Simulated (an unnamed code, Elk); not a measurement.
**Density of states of BaSi$_{2}$**

```xyz
3
Lattice="4.0470 0.0000 0.0000 -2.0235 3.5048 0.0000 0.0000 0.0000 5.3300" Properties=species:S:1:pos:R:3 pbc="T T T"
Ba    0.0000    0.0000    0.0000
Si    0.0000    2.3365    2.3026
Si    2.0235    1.1683    3.0274
```

The cell is COD entry 1527353, as deposited and not checked against the literature; nothing was relaxed.

Spin–orbit coupling is left out, though it moves levels of the heavy atoms by tenths of an eV or more.

Level of theory: Elk 11.2.3 with local patches, DFT, PBE, all-electron APW+lo, Dirac cores, scalar-relativistic bands.

Sampling and basis: a Γ-centred 9×9×6 k mesh, Fermi–Dirac smearing of 0.0816 eV, R·Kmax = 8 on the mean sphere radius, lmax = 10, no spin polarisation; Elk's stock basis has no local orbital for empty d or f shells, so empty levels can lie too high; the unnamed code's LAPW agrees with Elk's plain run of this crystal in finding no gap (where the two part, Elk's levels and gaps are left out).

States per eV and cell, averaged over 0.6 eV, from -5.5 to 3.5 eV, with energies (bin centres) from the Fermi level; empty bins are left out. The partial columns, the largest 3 alone, are parts inside the muffin-tin spheres by angular momentum, or the part between the spheres (interstitial), summed over atoms of an element.

```tsv
E (eV)	total	interstitial	Si p	Ba d
-5.3	0.37	0.17	0.06	0.00
-4.8	0.45	0.22	0.08	0.00
-4.2	0.74	0.41	0.20	0.01
-3.6	1.37	0.80	0.44	0.03
-3.0	2.08	1.22	0.67	0.06
-2.4	2.34	1.34	0.77	0.07
-1.9	0.94	0.54	0.30	0.04
-1.3	1.24	0.77	0.28	0.10
-0.7	1.34	0.84	0.26	0.13
-0.1	0.80	0.50	0.14	0.08
0.5	0.83	0.52	0.11	0.08
1.0	1.65	1.00	0.22	0.18
1.6	2.13	1.29	0.24	0.30
2.2	2.93	1.73	0.33	0.55
2.8	3.74	2.14	0.37	0.82
3.3	2.83	1.60	0.36	0.54
```

(1) Which of the resolved shells contributes most within 0.3 eV of the Fermi level?

Results:

(1) Si p, with 16 % of all states there; Ba d follows with 10 %.

Wall times with 3 atoms in the input: unnamed code, 51 s, on one thread (processor not recorded). Time covers all that its run computed. The unnamed code was a development build.
